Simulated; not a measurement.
**BaGaSnH: frozen-core PAW against all-electron methods**

```
Ba Ga Sn H
1.0
     4.60934    0.00000    0.00000
    -2.30467    3.99181    0.00000
     0.00000    0.00000    5.39808
Ba Ga Sn H
1 1 1 1
Cartesian
  0.0000 2.6612 5.3973
  0.0000 0.0000 2.2310
  2.3047 1.3306 2.9190
  0.0000 0.0000 0.4848
```

Atoms are numbered in the order listed.

The cell is the one relaxed in the Materials Project (mp-1018094), not relaxed further here; entries there can be hypothetical.

No spin–orbit coupling, which matters for the heavy atoms here.

Levels of theory: DFT, r2SCAN, PAW with the program's default frozen-core files, scalar-relativistic; DFT, r2SCAN, all-electron LAPW, scalar-relativistic.

For PAW: a Γ-centred 9×9×7 k mesh, Fermi–Dirac smearing of 0.05 eV, cutoff 500 eV, no spin polarisation; the PAW files were made with PBE, and the program remakes their frozen cores for this functional. LAPW targets a basis error of 1 meV/atom. The runs share mesh, smearing and spin set-up. Plane-wave (PAW) pressures include the program's estimate of the Pulay term.

Stress and pressure are positive in compression.

Levels count from the top of the valence band.

PAW results:

| quantity | PAW |
| --- | --- |
| pressure (GPa) | -1.13 |
| stress xx (GPa) | -1.30 |
| stress zz (GPa) | -0.79 |
| force on Ba1, z (eV/Å) | -0.027 |
| force on Ga2, z (eV/Å) | -0.081 |
| force on Sn3, z (eV/Å) | -0.048 |
| force on H4, z (eV/Å) | 0.154 |
| band gap (eV) | 0.389 |
| highest filled level at L (eV) | -1.180 |
| lowest empty level at L (eV) | 1.717 |
| highest filled level at H (eV) | -0.856 |
| lowest empty level at H (eV) | 3.067 |
| highest filled level at Γ (eV) | -0.487 |
| lowest empty level at Γ (eV) | 0.714 |

(1) What does LAPW (all electrons) give for the same quantities?

Results:

(1) 
```json
{"quantity": "pressure (GPa)", "LAPW": "-1.12"}
{"quantity": "stress xx (GPa)", "LAPW": "-1.29"}
{"quantity": "stress zz (GPa)", "LAPW": "-0.78"}
{"quantity": "force on Ba1, z (eV/Å)", "LAPW": "-0.027"}
{"quantity": "force on Ga2, z (eV/Å)", "LAPW": "-0.078"}
{"quantity": "force on Sn3, z (eV/Å)", "LAPW": "-0.048"}
{"quantity": "force on H4, z (eV/Å)", "LAPW": "0.153"}
{"quantity": "band gap (eV)", "LAPW": "0.396"}
{"quantity": "highest filled level at L (eV)", "LAPW": "-1.181"}
{"quantity": "lowest empty level at L (eV)", "LAPW": "1.719"}
{"quantity": "highest filled level at H (eV)", "LAPW": "-0.857"}
{"quantity": "lowest empty level at H (eV)", "LAPW": "3.066"}
{"quantity": "highest filled level at Γ (eV)", "LAPW": "-0.487"}
{"quantity": "lowest empty level at Γ (eV)", "LAPW": "0.717"}
```

Of two timed runs behind this (inputs of 4 atoms), the shorter took 86 s of wall time and the longer 4.8 min, on one thread (processor not recorded). The program was a development build.
